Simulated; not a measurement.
# Cs2O (R-3m): the equilibrium volume, part 2 of 2

Aim: the volume at which the pressure of Cs2O (R-3m) vanishes.

DFT PBEsol, scalar-relativistic, plane waves, PAW. The steps go on from the part before.

### 3 The same volume again, shape and atoms relaxed

input.yaml

```yaml
crystal:
  lattice:
    - [2.1279987588, 1.2286006562, 6.3299989605]
    - [-2.1279987588, 1.2286006562, 6.3299989605]
    - [0.0, -2.4572013125, 6.3299989605]
  atoms:
    - { symbol: Cs, position: [0.256, 0.256, 0.256] }
    - { symbol: Cs, position: [0.744, 0.744, 0.744] }
    - { symbol: O, position: [0.0, 0.0, 0.0] }
basis:
  ecutwfc: 420
  ecutrho_ratio: 4
kpoints:
  mp_grid: { grid: [10, 10, 10] }
hamiltonian:
  xc: pbesol
scf:
  occupations: { method: gaussian, width: 0.05 }
output:
  forces: true
  stress: true
  eigenvalues: true
relax:
  f_tol: 0.02
  max_steps: 40
  cell: { stress_tol: 0.2, fix: [volume] }
```

Started as:

```
> dft run input.yaml --threads 4 --pin off --max-ram 9216MiB --backend cpu --events-out ev --progress --plain --runs-dir out
```

Output:

```text
Warning: RAYON_NUM_THREADS=4 ignored (pool sized by the plan → 4); use --threads N
basis.fft_grid_basis auto: the FFT boxes are laid along the combinations [[1, 0, -1], [0, 1, -1], [0, 0, 1]] of the cell's own vectors, 4.256, 4.256 and 6.790 Å long. The dense box has 30×30×48 points. Along the cell's own vectors, as sized, it would have 48×48×48, 2.56 times as many. Of the 12 symmetry operations that the crystal satisfies within crystal.symmetry.tolerance (time reversal apart; of a slab, those that keep its plane) the dense box along the cell's own vectors carries 12, and the one as laid loses 8 of those. basis.fft_grid_basis: typed keeps the cell's own vectors: state it where this run's energies or levels are differenced outside the engine with another run's, or held beside a run that keeps those vectors.
Engine: dft, aarch64-unknown-linux-gnu
Pseudopotentials: kind: paw
Pseudopotential: Cs, paw, valence charge 9, recommended cutoff 420 eV (normal), Cs.paw
Pseudopotential: O, paw, valence charge 6, recommended cutoff 420 eV (normal), O.paw
Functional definition: PBEsol
  exchange = pbesol_x
  correlation = pbesol_c
Crystal: 3 atoms, lattice volume = 99.297 Å³
Basis set: ecut = 420 eV, 1941 PW (Γ), FFT grids on a1−a3, a2−a3, a3, exchange–correlation on 60×60×96 points (8 copies of the dense FFT grid, shifted against one another)
Bands: 16, of which v1, the nominal top of the filled ones, is band 12 counted from 1 (11 counted from 0)
Symmetry: 12 space group operations
Space group: R-3m (ITA 166), of the structure as read, at distance tolerance 4.6e-5 Å
k-points: 116 of 1000
Non-local potential: Cs, projectors of the file, l = 0: 3, l = 1: 2, l = 2: 2, l = 3: 2
Non-local potential: O, projectors of the file, l = 0: 2, l = 1: 2, l = 2: 1
PAW form: soft (Blöchl's): semilocal exchange-correlation on the pseudo side does not see the compensation charge
PAW frozen core: Cs, regenerated for the run's functional, and the local potential with it (the file was generated under x = pbe(κ = 0.804, μ = 0.2195149727645171), c = pbe(β = 0.06672455060314922))
PAW frozen core: O, regenerated for the run's functional, and the local potential with it (the file was generated under x = pbe(κ = 0.804, μ = 0.2195149727645171), c = pbe(β = 0.06672455060314922))
PAW one-centre angular grid: Cs, 194 points (default); XC on 64 Gauss nodes
PAW one-centre angular grid: O, 110 points (default); XC on 64 Gauss nodes
Initial density: superposition of atomic densities (neutral atoms: chi_scale 0, normalization atom), corrected by the library's trained network
Initial wavefunctions: pseudopotential atomic-orbital guess
Functional: x = pbesol(κ = 0.804, μ = 0.12345679012345678), c = pbesol(β = 0.046)
SCF iter   1: F=—  HF=-11733.085897 eV  |F-HF|=—  |Δ(HF+E_count)|=         —  Δρ=1.38e-2  dr2=2.36e-1  ethr=1.77e-3  ⟨swp⟩=7.8  Hψ=11356  notcnv=0
preconditioner: auto → none  [insulator: Δε(μ)=0.759 eV  Ē_g=10.022 eV  σ=0.050 eV  W_gap=1.00  n_scr=16 (ndim 8)  ℏωp=16.7 eV  f_vac=0.046  D(μ)=0.00/eV (n_scr^D=0)  ε∞_Penn≈3.8]
SCF iter   2: F=—  HF=-11733.170994 eV  |F-HF|=—  |Δ(HF+E_count)|=   8.51e-2  Δρ=2.44e-2  dr2=6.81e-1  ethr=9.85e-4  ⟨swp⟩=2.6  Hψ=4492  notcnv=0  recentre
SCF iter   3: F=—  HF=-11733.048329 eV  |F-HF|=—  |Δ(HF+E_count)|=   1.23e-1  Δρ=1.05e-3  dr2=6.87e-4  ethr=9.85e-4  ⟨swp⟩=2.1  Hψ=4166  notcnv=0
SCF iter   4: F=—  HF=-11733.048670 eV  |F-HF|=—  |Δ(HF+E_count)|=   3.41e-4  Δρ=5.26e-4  dr2=1.68e-4  ethr=2.86e-6  ⟨swp⟩=2.0  Hψ=3486  notcnv=0
SCF iter   5: F=—  HF=-11733.048850 eV  |F-HF|=—  |Δ(HF+E_count)|=   1.80e-4  Δρ=2.05e-4  dr2=5.74e-5  ethr=7.01e-7  ⟨swp⟩=2.2  Hψ=2733  notcnv=0
SCF iter   6: F=—  HF=-11733.048850 eV  |F-HF|=—  |Δ(HF+E_count)|=   1.17e-7  Δρ=2.64e-5  dr2=9.72e-7  ethr=2.39e-7  ⟨swp⟩=2.0  Hψ=2213  notcnv=0
SCF iter   7: F=—  HF=-11733.048850 eV  |F-HF|=—  |Δ(HF+E_count)|=   8.14e-8  Δρ=6.91e-6  dr2=1.01e-7  ethr=4.17e-10  ⟨swp⟩=6.1  Hψ=9321  notcnv=0
SCF iter   8: F=-11733.048850 eV  HF=-11733.048850 eV  |F-HF|=5.93e-9  |Δ(HF+E_count)|=   8.62e-9  Δρ=2.22e-6  dr2=8.54e-9  ethr=4.17e-10  ⟨swp⟩=4.0  Hψ=6115  notcnv=0
SCF 1 converged in 8 iterations: F = -11733.048850 eV  dr2 = 8.54e-9
relax step   1: F+E_penalty+E_count = -11733.04884987 eV  Δ(F+E_penalty+E_count) = +0.000e0 eV  max|allowed force component| = 1.577e-1 eV/Å  Δτ_max = 0.0000 Å  P = -0.778 GPa  Ω = 99.297 Å³  fix = [volume]  reactions: volume -0.778 GPa  (8 SCF iters, dr2 threshold 1.00e-7 eV, accepted)
Initial density: handed on by an earlier stage of this run
Initial wavefunctions: those handed on with the density
iter 1 solved again at ethr=1.86e-3 eV; its pass at ethr=3.10e-3 eV (dr2=4.47e-1 eV) is discarded
SCF iter   1: F=—  HF=-11733.080487 eV  |F-HF|=—  |Δ(HF+E_count)|=         —  Δρ=1.39e-2  dr2=4.23e-1  ethr=1.86e-3  ⟨swp⟩=1.0  Hψ=13308  notcnv=0
preconditioner: auto → none  [insulator: Δε(μ)=1.492 eV  Ē_g=10.447 eV  σ=0.050 eV  W_gap=1.00  n_scr=16 (ndim 8)  ℏωp=16.7 eV  f_vac=0.073  D(μ)=0.00/eV (n_scr^D=0)  ε∞_Penn≈3.5]
SCF iter   2: F=—  HF=-11733.126014 eV  |F-HF|=—  |Δ(HF+E_count)|=   4.55e-2  Δρ=2.60e-2  dr2=9.16e-1  ethr=1.76e-3  ⟨swp⟩=3.1  Hψ=3904  notcnv=0
SCF iter   3: F=—  HF=-11732.988348 eV  |F-HF|=—  |Δ(HF+E_count)|=   1.38e-1  Δρ=4.31e-3  dr2=1.97e-2  ethr=1.76e-3  ⟨swp⟩=2.0  Hψ=3536  notcnv=0
SCF iter   4: F=—  HF=-11732.985164 eV  |F-HF|=—  |Δ(HF+E_count)|=   3.18e-3  Δρ=1.35e-3  dr2=1.56e-3  ethr=8.23e-5  ⟨swp⟩=2.0  Hψ=2281  notcnv=0
SCF iter   5: F=—  HF=-11732.985100 eV  |F-HF|=—  |Δ(HF+E_count)|=   6.36e-5  Δρ=2.17e-4  dr2=4.59e-5  ethr=6.51e-6  ⟨swp⟩=2.8  Hψ=3156  notcnv=0
SCF iter   6: F=—  HF=-11732.985112 eV  |F-HF|=—  |Δ(HF+E_count)|=   1.18e-5  Δρ=4.89e-5  dr2=3.66e-6  ethr=1.91e-7  ⟨swp⟩=2.5  Hψ=3047  notcnv=0
SCF iter   7: F=-11732.985113 eV  HF=-11732.985113 eV  |F-HF|=2.07e-8  |Δ(HF+E_count)|=   9.15e-7  Δρ=9.40e-6  dr2=1.36e-7  ethr=1.25e-9  ⟨swp⟩=4.1  Hψ=10259  notcnv=0
SCF 2 converged in 7 iterations: F = -11732.985113 eV  dr2 = 1.36e-7
relax step   2: F+E_penalty+E_count = -11732.98511298 eV  Δ(F+E_penalty+E_count) = +6.374e-2 eV  max|allowed force component| = 5.864e-1 eV/Å  Δτ_max = 0.1682 Å  P = +1.682 GPa  Ω = 99.297 Å³  energy of the carried Pulay correction = -5.457e-17 eV  fix = [volume]  (7 SCF iters, dr2 threshold 3.00e-7 eV, rejected (line search))
Basis set: ecut = 420 eV, 1953 PW (Γ), FFT grids on a1−a3, a2−a3, a3, exchange–correlation on 60×60×96 points (8 copies of the dense FFT grid, shifted against one another)
iter 1 solved again at ethr=1.55e-3 eV; its pass at ethr=3.10e-3 eV (dr2=3.73e-1 eV) is discarded
SCF iter   1: F=—  HF=-11733.137443 eV  |F-HF|=—  |Δ(HF+E_count)|=         —  Δρ=1.29e-2  dr2=3.92e-1  ethr=1.55e-3  ⟨swp⟩=1.0  Hψ=12938  notcnv=0
preconditioner: auto → none  [insulator: Δε(μ)=0.559 eV  Ē_g=9.901 eV  σ=0.050 eV  W_gap=1.00  n_scr=16 (ndim 8)  ℏωp=16.7 eV  f_vac=0.042  D(μ)=0.00/eV (n_scr^D=0)  ε∞_Penn≈3.8]
SCF iter   2: F=—  HF=-11733.222607 eV  |F-HF|=—  |Δ(HF+E_count)|=   8.52e-2  Δρ=2.54e-2  dr2=8.52e-1  ethr=1.55e-3  ⟨swp⟩=3.1  Hψ=3944  notcnv=0
SCF iter   3: F=—  HF=-11733.073525 eV  |F-HF|=—  |Δ(HF+E_count)|=   1.49e-1  Δρ=6.87e-3  dr2=6.48e-2  ethr=1.55e-3  ⟨swp⟩=2.1  Hψ=3526  notcnv=0
SCF iter   4: F=—  HF=-11733.062597 eV  |F-HF|=—  |Δ(HF+E_count)|=   1.09e-2  Δρ=1.19e-3  dr2=1.51e-3  ethr=2.70e-4  ⟨swp⟩=2.0  Hψ=2709  notcnv=0
SCF iter   5: F=—  HF=-11733.062531 eV  |F-HF|=—  |Δ(HF+E_count)|=   6.55e-5  Δρ=4.78e-4  dr2=3.12e-4  ethr=6.29e-6  ⟨swp⟩=2.1  Hψ=3832  notcnv=0
SCF iter   6: F=—  HF=-11733.062496 eV  |F-HF|=—  |Δ(HF+E_count)|=   3.55e-5  Δρ=1.23e-4  dr2=2.44e-5  ethr=1.30e-6  ⟨swp⟩=2.0  Hψ=2820  notcnv=0
SCF iter   7: F=—  HF=-11733.062497 eV  |F-HF|=—  |Δ(HF+E_count)|=   9.39e-7  Δρ=3.01e-5  dr2=1.72e-6  ethr=1.02e-7  ⟨swp⟩=2.0  Hψ=2216  notcnv=0
SCF iter   8: F=—  HF=-11733.062497 eV  |F-HF|=—  |Δ(HF+E_count)|=   4.33e-7  Δρ=5.12e-6  dr2=4.49e-8  ethr=7.17e-9  ⟨swp⟩=2.0  Hψ=2324  notcnv=0
SCF iter   9: F=-11733.062497 eV  HF=-11733.062497 eV  |F-HF|=6.73e-11  |Δ(HF+E_count)|=   1.29e-9  Δρ=3.71e-7  dr2=1.24e-10  ethr=2.00e-12  ⟨swp⟩=4.0  Hψ=8322  notcnv=0
SCF 3 converged in 9 iterations: F = -11733.062497 eV  dr2 = 1.24e-10
relax step   3: F+E_penalty+E_count = -11733.06249710 eV  Δ(F+E_penalty+E_count) = -1.365e-2 eV  max|allowed force component| = 4.447e-3 eV/Å  Δτ_max = 0.0413 Å  P = -0.249 GPa  Ω = 99.297 Å³  energy of the carried Pulay correction = -5.457e-17 eV  fix = [volume]  reactions: volume -0.249 GPa  (9 SCF iters, accepted)
Basis set: ecut = 420 eV, 1917 PW (Γ), FFT grids on a1−a3, a2−a3, a3, exchange–correlation on 60×60×96 points (8 copies of the dense FFT grid, shifted against one another)
iter 1 solved again at ethr=1.12e-5 eV; its pass at ethr=3.10e-3 eV (dr2=2.69e-3 eV) is discarded
SCF iter   1: F=—  HF=-11733.070198 eV  |F-HF|=—  |Δ(HF+E_count)|=         —  Δρ=1.85e-3  dr2=3.15e-3  ethr=1.12e-5  ⟨swp⟩=2.3  Hψ=14083  notcnv=0
preconditioner: auto → none  [insulator: Δε(μ)=1.032 eV  Ē_g=10.136 eV  σ=0.050 eV  W_gap=1.00  n_scr=16 (ndim 8)  ℏωp=16.7 eV  f_vac=0.046  D(μ)=0.00/eV (n_scr^D=0)  ε∞_Penn≈3.7]
SCF iter   2: F=—  HF=-11733.070709 eV  |F-HF|=—  |Δ(HF+E_count)|=   5.11e-4  Δρ=2.16e-3  dr2=5.63e-3  ethr=1.12e-5  ⟨swp⟩=2.0  Hψ=3070  notcnv=0
SCF iter   3: F=—  HF=-11733.069882 eV  |F-HF|=—  |Δ(HF+E_count)|=   8.27e-4  Δρ=7.34e-4  dr2=4.85e-4  ethr=1.12e-5  ⟨swp⟩=2.0  Hψ=3016  notcnv=0
SCF iter   4: F=—  HF=-11733.069881 eV  |F-HF|=—  |Δ(HF+E_count)|=   1.44e-6  Δρ=1.59e-4  dr2=1.87e-5  ethr=2.02e-6  ⟨swp⟩=2.2  Hψ=2485  notcnv=0
SCF iter   5: F=—  HF=-11733.069886 eV  |F-HF|=—  |Δ(HF+E_count)|=   4.72e-6  Δρ=2.39e-5  dr2=6.90e-7  ethr=7.78e-8  ⟨swp⟩=2.1  Hψ=3201  notcnv=0
SCF iter   6: F=-11733.069886 eV  HF=-11733.069886 eV  |F-HF|=1.56e-8  |Δ(HF+E_count)|=   1.23e-7  Δρ=6.56e-6  dr2=3.73e-8  ethr=1.25e-9  ⟨swp⟩=6.0  Hψ=9510  notcnv=0
SCF 4 converged in 6 iterations: F = -11733.069886 eV  dr2 = 3.73e-8
relax step   4: F+E_penalty+E_count = -11733.06988578 eV  Δ(F+E_penalty+E_count) = -7.389e-3 eV  max|allowed force component| = 6.314e-2 eV/Å  Δτ_max = 0.0211 Å  P = +0.042 GPa  Ω = 99.297 Å³  energy of the carried Pulay correction = +5.730e-16 eV  fix = [volume]  reactions: volume +0.042 GPa  (6 SCF iters, dr2 threshold 3.00e-7 eV, accepted)
Basis set: ecut = 420 eV, 1901 PW (Γ), FFT grids on a1−a3, a2−a3, a3, exchange–correlation on 60×60×96 points (8 copies of the dense FFT grid, shifted against one another)
iter 1 solved again at ethr=3.34e-5 eV; its pass at ethr=3.10e-3 eV (dr2=8.00e-3 eV) is discarded
SCF iter   1: F=—  HF=-11733.074791 eV  |F-HF|=—  |Δ(HF+E_count)|=         —  Δρ=1.67e-3  dr2=7.00e-3  ethr=3.34e-5  ⟨swp⟩=1.0  Hψ=12302  notcnv=0
preconditioner: auto → none  [insulator: Δε(μ)=0.946 eV  Ē_g=10.079 eV  σ=0.050 eV  W_gap=1.00  n_scr=16 (ndim 8)  ℏωp=16.7 eV  f_vac=0.046  D(μ)=0.00/eV (n_scr^D=0)  ε∞_Penn≈3.7]
SCF iter   2: F=—  HF=-11733.075843 eV  |F-HF|=—  |Δ(HF+E_count)|=   1.05e-3  Δρ=3.22e-3  dr2=1.50e-2  ethr=2.92e-5  ⟨swp⟩=2.0  Hψ=3459  notcnv=0
SCF iter   3: F=—  HF=-11733.073405 eV  |F-HF|=—  |Δ(HF+E_count)|=   2.44e-3  Δρ=6.31e-4  dr2=4.38e-4  ethr=2.92e-5  ⟨swp⟩=2.0  Hψ=2206  notcnv=0
SCF iter   4: F=—  HF=-11733.073367 eV  |F-HF|=—  |Δ(HF+E_count)|=   3.76e-5  Δρ=2.32e-4  dr2=2.49e-5  ethr=1.82e-6  ⟨swp⟩=2.5  Hψ=3201  notcnv=0
SCF iter   5: F=—  HF=-11733.073369 eV  |F-HF|=—  |Δ(HF+E_count)|=   2.37e-6  Δρ=2.39e-5  dr2=1.17e-6  ethr=1.04e-7  ⟨swp⟩=2.7  Hψ=3107  notcnv=0
SCF iter   6: F=-11733.073369 eV  HF=-11733.073369 eV  |F-HF|=2.04e-8  |Δ(HF+E_count)|=   3.18e-8  Δρ=4.64e-6  dr2=3.41e-8  ethr=1.14e-9  ⟨swp⟩=6.1  Hψ=9598  notcnv=0
SCF 5 converged in 6 iterations: F = -11733.073369 eV  dr2 = 3.41e-8
relax step   5: F+E_penalty+E_count = -11733.07336928 eV  Δ(F+E_penalty+E_count) = -3.484e-3 eV  max|allowed force component| = 7.806e-3 eV/Å  Δτ_max = 0.0068 Å  P = -0.093 GPa  Ω = 99.297 Å³  energy of the carried Pulay correction = +5.457e-17 eV  fix = [volume]  reactions: volume -0.093 GPa  (6 SCF iters, dr2 threshold 2.73e-7 eV, accepted)
Initial wavefunctions: pseudopotential atomic-orbital guess (no wavefunctions were taken with the density)
iter 1 solved again at ethr=1.20e-5 eV; its pass at ethr=3.10e-3 eV (dr2=2.89e-3 eV) is discarded
SCF iter   1: F=—  HF=-11733.076146 eV  |F-HF|=—  |Δ(HF+E_count)|=         —  Δρ=2.53e-4  dr2=8.82e-6  ethr=1.20e-5  ⟨swp⟩=2.0  Hψ=14680  notcnv=0
eigensolver tolerance schedule: the retry pair's looser diagonalisation over-reported the residual by 326.36 of it (diagonalisation noise at an unbounded share of the residual, at the tolerance the schedule requests for it); recorded, not acted on — ethr = c·dr2/N_el stays at c = 1.0e-1
preconditioner: auto → none  [insulator: Δε(μ)=1.008 eV  Ē_g=10.107 eV  σ=0.050 eV  W_gap=1.00  n_scr=16 (ndim 8)  ℏωp=16.7 eV  f_vac=0.044  D(μ)=0.00/eV (n_scr^D=0)  ε∞_Penn≈3.7]
SCF iter   2: F=—  HF=-11733.076209 eV  |F-HF|=—  |Δ(HF+E_count)|=   6.34e-5  Δρ=1.45e-4  dr2=1.13e-5  ethr=3.68e-8  ⟨swp⟩=2.3  Hψ=3068  notcnv=0
SCF iter   3: F=—  HF=-11733.076222 eV  |F-HF|=—  |Δ(HF+E_count)|=   1.31e-5  Δρ=1.18e-4  dr2=1.03e-5  ethr=3.68e-8  ⟨swp⟩=2.0  Hψ=3016  notcnv=0
SCF iter   4: F=—  HF=-11733.076230 eV  |F-HF|=—  |Δ(HF+E_count)|=   8.32e-6  Δρ=1.26e-5  dr2=5.74e-8  ethr=3.68e-8  ⟨swp⟩=2.0  Hψ=2204  notcnv=0
SCF iter   5: F=—  HF=-11733.076230 eV  |F-HF|=—  |Δ(HF+E_count)|=   8.25e-7  Δρ=5.28e-6  dr2=6.74e-9  ethr=2.39e-10  ⟨swp⟩=2.0  Hψ=3169  notcnv=0
SCF iter   6: F=—  HF=-11733.076230 eV  |F-HF|=—  |Δ(HF+E_count)|=   2.39e-8  Δρ=9.24e-7  dr2=7.25e-10  ethr=2.81e-11  ⟨swp⟩=2.0  Hψ=3136  notcnv=0
SCF iter   7: F=-11733.076230 eV  HF=-11733.076230 eV  |F-HF|=1.82e-11  |Δ(HF+E_count)|=  1.82e-11  Δρ=2.14e-7  dr2=4.49e-11  ethr=2.00e-12  ⟨swp⟩=4.1  Hψ=6509  notcnv=0
SCF 6 converged in 7 iterations: F = -11733.076230 eV  dr2 = 4.49e-11
relax step   6: F+E_penalty+E_count = -11733.07622962 eV  Δ(F+E_penalty+E_count) = -2.860e-3 eV  max|allowed force component| = 8.107e-3 eV/Å  Δτ_max = 0.0000 Å  P = -0.058 GPa  Ω = 99.297 Å³  fix = [volume]  reactions: volume -0.058 GPa  stress off target by 1.93e-1 GPa on what of the cell is left free  SCF on the basis re-selected at this cell (its energy is not comparable with the rows above)  (7 SCF iters)
basis re-selected at this cell: Δ(F+E_penalty+E_count) = -2.860e-3 eV, ΔP = +0.034 GPa vs the last step (what re-selecting the basis moved, of the pressure what is left beyond the Pulay correction that the steps carried, after the strain that the cell walked since its last selection, with what the two solves' SCF thresholds leave and, on support functions, any second-order correction that the steps lacked; it is no measure of the basis error at this ecutwfc). This SCF's stress stands 1.93e-1 GPa from its target on what of the cell is left free (relax.cell.stress_tol is 2.00e-1 GPa) and its largest allowed force component is 8.11e-3 eV/Å (relax.f_tol is 2.00e-2 eV/Å): within both
SCF converged after 7 iterations
Free energy (F): -11733.076230 eV
Harris-Foulkes:  -11733.076230 eV  (|F-HF|=1.82e-11)
Internal energy: -11733.076230 eV  (E = F + TS)
E sigma→0 (E₀):  -11733.076230 eV
Fermi energy:    6.589277 eV
--- Per-component energies (eV) ---
  E_band       = -67.941861
  E_kinetic    = 461.166621
  E_local      = -1017.684688  (includes V_loc(G=0)·N_el)
  E_nonlocal   = 111.154170
  E_hartree    = 402.484827
  E_xc         = -420.783273
  E_vxc        = -349.292526  (∫ρ·V_xc dr)
  E_paw        = -10118.695255  (= ΣΔE_a)
  E_vpaw       = -78.257600  (= ΣTr[D̂ρ^β])
  E_aug_tail   = 0.002364  (compensation charges beyond the density's cutoff)
  E_ewald      = -1151.044603
  E_core_change = 0.323608  (= ΣΔE_core)
  E_smearing   = -0.000000  (= −TS)
  E_closure    = 0.000000  (closes the sum)
  Σ components = -11733.076230   (vs F -11733.076230, Δ=0.00e0)
--- Forces (eV/Å), atoms counted from 1 ---
  atom   1  Cs     0.00000000    -0.00000000     0.00810708
  atom   2  Cs    -0.00000000     0.00000000    -0.00810708
  atom   3  O      0.00000000     0.00000000     0.00000000
  max |Σ_I F_I| component: 1.73e-18 eV/Å
--- Stress (GPa, compression-positive) ---
       -0.154778       0.000000      -0.000000
        0.000000      -0.154778      -0.000000
       -0.000000      -0.000000       0.134648
  P = ⅓ Tr σ = -0.0583 GPa (-0.583 kbar)
--- Band table (eV; the first three rows and the last of 116) ---
  k-point 0: bands = ["-15.4189", "-15.0840", "-8.5558", "-2.6173", "-1.5835", "-1.5835", "-1.4006", "-1.4006", "-1.3881", "5.1268", "5.4560", "5.4560", "7.0917", "9.7725", "11.2216", "11.2216"]
  k-point 1: bands = ["-15.3955", "-15.0770", "-8.5702", "-2.6243", "-1.7434", "-1.6295", "-1.4565", "-1.4177", "-1.3988", "5.2376", "5.4091", "5.4987", "7.4024", "9.7853", "10.9077", "11.3201"]
  k-point 2: bands = ["-15.3315", "-15.0602", "-8.6113", "-2.6258", "-2.0643", "-1.7386", "-1.6554", "-1.4695", "-1.4587", "5.3266", "5.5937", "5.6021", "7.9627", "9.9143", "10.3585", "11.0114"]
  k-point 115: bands = ["-15.3619", "-15.1482", "-8.5412", "-2.0662", "-2.0527", "-1.5304", "-1.5304", "-1.4576", "-1.4576", "5.0711", "5.4678", "5.4678", "8.3085", "9.1373", "10.4405", "11.5401"]
--- Relaxed structure (5 steps of the walk, 4 accepted, 1 SCFs on fresh bases) ---
  F+E_penalty+E_count = -11733.07622962 eV   max|allowed force component| = 8.107e-3 eV/Å   (the final SCF, on the basis selected at the relaxed cell)
  cell:  # Å, volume = 99.2972 Å³
    - [2.071187284217062, 1.1958005360672572, 6.682017935948509]
    - [-2.071187284217062, 1.1958005360672572, 6.682017935948509]
    - [1.5521148084534487e-33, -2.391601072187295, 6.682017935939065]
  atoms:
    - { symbol: Cs, position: [0.25892673255048937, 0.25892673255048937, 0.2589267325504894] }
    - { symbol: Cs, position: [0.7410732674495104, 0.7410732674495104, 0.7410732674495105] }
    - { symbol: O, position: [-1.2179910555374856e-19, -1.2179910555374848e-19, -1.2179910555383845e-19] }
```

Run time: 22 s. Hardware: 4 threads of Arm Neoverse V1, shared host; peak memory 0.52 GiB.

Relaxation path:

```
step  energy from step 1 (meV/atom)  largest force component (eV/Å)  pressure (GPa)  volume (Å³/atom)
   1                            0.0                           0.158           -0.78            33.099
   2                           21.2                           0.586            1.68            33.099
   3                           -4.5                           0.004           -0.25            33.099
   4                           -7.0                           0.063            0.04            33.099
   5                           -8.2                           0.008           -0.09            33.099
   6                           -9.1                           0.008           -0.06            33.099
```

Step 1 is the start. Step 2 was tried and not accepted. Step 6 repeats the geometry before it on a plane-wave basis chosen anew for the final cell, which shifts the energy by -1.0 meV/atom.

In short: volume 33.099 Å³/atom, pressure -0.06 GPa, gap on the mesh 1.01 eV.

### 4 Results

What follows sums up all 2 parts.

| quantity | value |
| --- | --- |
| volume | 33.099 Å³/atom |
| pressure | -0.06 GPa |
| conventional cell | a = 4.142 Å, b = 4.142 Å, c = 20.046 Å, α = 90.00°, β = 90.00°, γ = 120.00° |
| gap on the mesh | 1.01 eV |

In words: All runs shown hold the volume at 33.10 Å³/atom, where the pressure is zero within 0.06 GPa. No dispersion term is included, so distances between weakly bound layers or units are the least certain numbers.

These are semilocal Kohn-Sham gaps, which aren't the measured quantity. Such gaps usually fall short of the measured ones.
